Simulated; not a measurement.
# La3NbO7: ⁹³Nb nuclear quadrupole resonance

Cell: a Materials Project structure (computed, not necessarily an observed phase), taken as it stands.

Space group Cmcm (No. 63); a = 11.1791, b = 7.5790, c = 7.8134 Å.

| site | Wyckoff | site symmetry | x | y | z |
| --- | --- | --- | --- | --- | --- |
| La1 | 8g | ..m | 0.7267 | 0.2020 | 0.7500 |
| La3 | 4a | 2/m.. | 0.0000 | 0.0000 | 0.5000 |
| Nb | 4b | 2/m.. | 0.5000 | 0.0000 | 0.0000 |
| O9 | 4c | m2m | 0.5000 | 0.0665 | 0.7500 |
| O11 | 8g | ..m | 0.8699 | 0.9754 | 0.7500 |
| O15 | 16h | 1 | 0.6254 | 0.8128 | 0.9662 |

One atom of each set is listed; the run and its k-mesh use a cell of 22 atoms with edges of 6.75, 6.75, 7.81 Å.

Method: Kohn–Sham DFT, PBE, plane waves and PAW, scalar-relativistic, 420 eV cutoff, Γ-centred 4×4×3 k-points, Fermi–Dirac smearing 0.02 eV.

⁹³Nb: I = 9/2, Q = -320.0 mb (year-2017 value). Static lattice, zero field.

**Question.** The simulated lines lie at 2.90, 3.65, 4.33, 6.00 MHz. What are |C_Q|, η and |V_zz| at Nb?

**Answer.** For I = 9/2 and η = 0 the lines are |C_Q|/24 times 1, 2, 3 and 4; η shifts the lowest up most. Here |C_Q| = 36.9 MHz, η = 0.55 and |V_zz| = 4.77 × 10²¹ V/m². The calculation gives V_zz positive; the lines don't show the sign. The site has 6 O at 2.01–2.02 Å.

The largest force is 0.3 eV/Å, so the atoms aren't at the calculated equilibrium and relaxing them would move these values. Without spin–orbit coupling (the program notes it for Nb) the gradients can shift by some per cent, and by up to a factor of two, as the program warns.

Run time: the run behind this (22 atoms in its input) needed 68 s of wall time on one thread of Arm Neoverse V1. The command was `dft run input.yaml --threads 1 --pin off --max-ram 2560MiB --backend cpu --events-out ev --progress --plain --runs-dir out`. The host was shared, so the time is rough. The program was a development build.
